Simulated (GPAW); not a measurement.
# Ge: equation of state with r2SCAN

Crystal: Ge.

```xyz
1
Lattice="1.3971 -2.6005 0.0000 1.3971 2.6005 0.0000 0.0000 0.0000 2.6982" Properties=species:S:1:pos:R:3 pbc="T T T"
Ge    1.3971    0.0000    0.0000
```

This isn't the form of Ge at room conditions, which is diamond.

```yaml
Program: GPAW 26.7.0
Task: equation of state
Functional: r2SCAN
Potentials_or_basis: GPAW PAW data sets (gpaw-data 1.2.1)
Cutoff: 600 eV
Basis: pw
k_mesh: 11 × 11 × 10
Occupations: fermi-dirac, width 0.05 eV
Spin: no spin polarisation
Maxiter: 150
Eos_scales: "[0.94, 0.96, 0.98, 1.0, 1.02, 1.04, 1.06]"
```

The equilibrium volume is 18.64 Å³/atom (rough: see the caveat) and the bulk modulus at fixed shape and positions is 75 GPa (rough).

Energy against volume, from the lowest point:
```
volume (Å³/atom)  energy (meV/atom)
          18.431               0.13
          18.823               0.00
          19.215               3.52
          19.607              10.32
          19.999              20.17
          20.391              32.68
          20.783              47.56
```

Wall time 12 min on 1 thread of Arm Neoverse V1 (shared host), peak memory 0.43 GiB.

Caveat: the cell was scaled at fixed shape and fractional positions, which overstates the stiffness of a crystal with free parameters, most of all of layers and chains; the PAW data sets were made with another functional, which shifts forces and pressure a little.
